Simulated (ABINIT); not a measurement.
Crystal: Li2O.

```
O Li
1.0
     0.00000    2.32685    2.32685
     2.32685    0.00000    2.32685
     2.32685    2.32685    0.00000
O Li
1 2
Cartesian
  0.0000 0.0000 0.0000
  1.1634 1.1634 1.1634
  3.4903 3.4903 3.4903
```

The cell comes from a database or a generator and needn't be the stable form of this composition.

Program: ABINIT 10.8.3 (patched build). Alike in all runs: no spin polarisation; cell as given; cutoff (eV) 626; smearing fermi-dirac 0.05 eV.

Task: Order these runs on this cell by their pressure, lowest first.
A. level BLYP; potentials or basis JTH PAW PBE v2.0; k mesh 10 × 10 × 10
B. level PBEsol; potentials or basis JTH PAW PBE v2.0; k mesh 8 × 8 × 8
C. level revPBE; potentials or basis JTH PAW PBE v2.0; k mesh 10 × 10 × 10
D. level LDA; potentials or basis JTH PAW LDA v2.0; k mesh 6 × 6 × 6

Result: D (-8.0 GPa), B (-4.0 GPa), A (-0.7 GPa), C (1.1 GPa).

Caveats: the PAW data sets were made with another functional, which shifts forces and pressure a little (some runs).

Runs at the PBE level aren't shown here.

Wall times with 3 atoms in the input: LDA single point, 5.3 s; PBEsol single point, 19 s; BLYP band structure, 41 s; revPBE band structure, 46 s. They ran on one thread of Arm Neoverse V1. Launch command: `abinit run.abi > log 2>&1`. The times give a sense of scale, and aren't a controlled comparison. The hosts were shared with other jobs.
